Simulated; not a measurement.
## Na₂Zn₂S₃: do the settings matter for the field gradients?

Cell: a Materials Project structure (computed, not necessarily an observed phase), taken as it stands.

Space group P2_1/c (No. 14); a = 7.0190, b = 7.0696, c = 7.0421 Å, β = 118.07°.

| site | Wyckoff | site symmetry | x | y | z |
| --- | --- | --- | --- | --- | --- |
| Na | 4e | 1 | 0.8551 | 0.8370 | 0.5987 |
| Zn | 4e | 1 | 0.6588 | 0.1177 | 0.9310 |
| S9 | 4e | 1 | 0.6353 | 0.4061 | 0.7587 |
| S13 | 2a | -1 | 0.0000 | 0.0000 | 0.0000 |

One atom of each set is listed.

Reference run. Computed with an electronic-structure code: DFT, PBE, plane waves and PAW, scalar-relativistic, 420 eV cutoff, Γ-centred 5×4×5 k-points, Fermi–Dirac smearing 0.02 eV.

(1) The input is changed as follows: `hamiltonian.hubbard`: not typed → {sites: [{species: S, l: p, u_eff: 20.0}]}; `scf.max_iter`: not typed → 75. What happens to V_zz (10²¹ V/m²) and η?

Answers

(1) 

```csv
site,V_zz reference,η reference,V_zz changed,η changed
Na,1.27,0.47,1.55,0.42
Zn,-2.38,0.58,3.25,0.77
S9,-5.82,0.66,-3.24,0.71
S13,9.74,0.23,6.37,0.16
```

The largest change of V_zz along a kept axis is on S13, from 9.74 to 6.37. In per cent, |V_zz| changes by +22 on Na, -44 to -35 on S (all sites that start above 0.5, bar those whose gradient vanishes or changes sign or whose main axis turns by over 40°). On Zn the largest principal value lies along another axis in the second run, so the two V_zz can't be compared directly. At these positions the changed run has forces up to 0.6 eV/Å, so its atoms aren't at their own equilibrium. Its pressure is -3 GPa, against 0 GPa in the reference run. SCF iterations: 8 and 10. The changed input holds an enormous U, so its numbers aren't properties of the crystal.

Of two timed runs behind this (inputs of 14 atoms), the shorter needed 73 s of wall time and the longer 79 s, on one thread of Arm Neoverse V2. Launch command: `dft run input.yaml --threads 1 --pin off --max-ram 2560MiB --backend cpu --events-out ev --progress --plain --runs-dir out`. The hosts were shared with other jobs. The program was a development build.
